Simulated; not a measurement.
# TiFe, one cell by several methods

```
Ti Fe
1.0
     2.97600    0.00000    0.00000
     0.00000    2.97600    0.00000
     0.00000    0.00000    2.97600
Ti Fe
1 1
Direct
  0.50000 0.50000 0.50000
  0.00000 0.00000 0.00000
```

Atom numbers follow the list: Ti1, Fe2.

The geometry is COD entry 1522778, unchecked; take it as a test cell.

Levels of theory: DFT, PBE, PAW with the program's default frozen-core files, scalar-relativistic; DFT, PBE, all-electron PAW with datasets made for the crystal, scalar-relativistic; DFT, PBE, all-electron LAPW, scalar-relativistic.

For PAW: a Γ-centred 11×11×11 k mesh, Fermi–Dirac smearing of 0.05 eV, cutoff 420 eV, spin-polarised from start moments Fe2 3 μB (the moments died away, and the run ended non-magnetic). The crystal-made all-electron datasets (AE datasets) take a cutoff of 280 eV at this cell. LAPW targets a basis error of 1 meV/atom. The runs share mesh, smearing and spin set-up. Plane-wave (PAW) pressures include the program's estimate of the Pulay term.

Stress and pressure are positive in compression.

Levels count from the Fermi level.

```csv
quantity,PAW,AE datasets,LAPW
pressure (GPa),?,-4.10,-4.10
highest filled level at X (eV),-0.394,-0.394,-0.394
lowest empty level at X (eV),0.891,0.891,0.891
highest filled level at R (eV),-1.813,-1.812,-1.812
lowest empty level at R (eV),0.159,0.160,0.160
highest filled level at M (eV),-2.037,-2.036,-2.036
lowest empty level at M (eV),0.122,0.123,0.123
```

Problem. Fill in "PAW" for the row "pressure (GPa)".

Solution. -4.03.

Timing: 3 timed runs behind this (inputs of 2 atoms) took 23 to 48 s of wall time each, on one thread of Arm Neoverse V1. Launch command: `dft run input.yaml --threads 1 --pin off --max-ram 3072MiB --backend cpu --events-out ev --progress --plain --runs-dir out`. The hosts were shared, and the program was a development build.
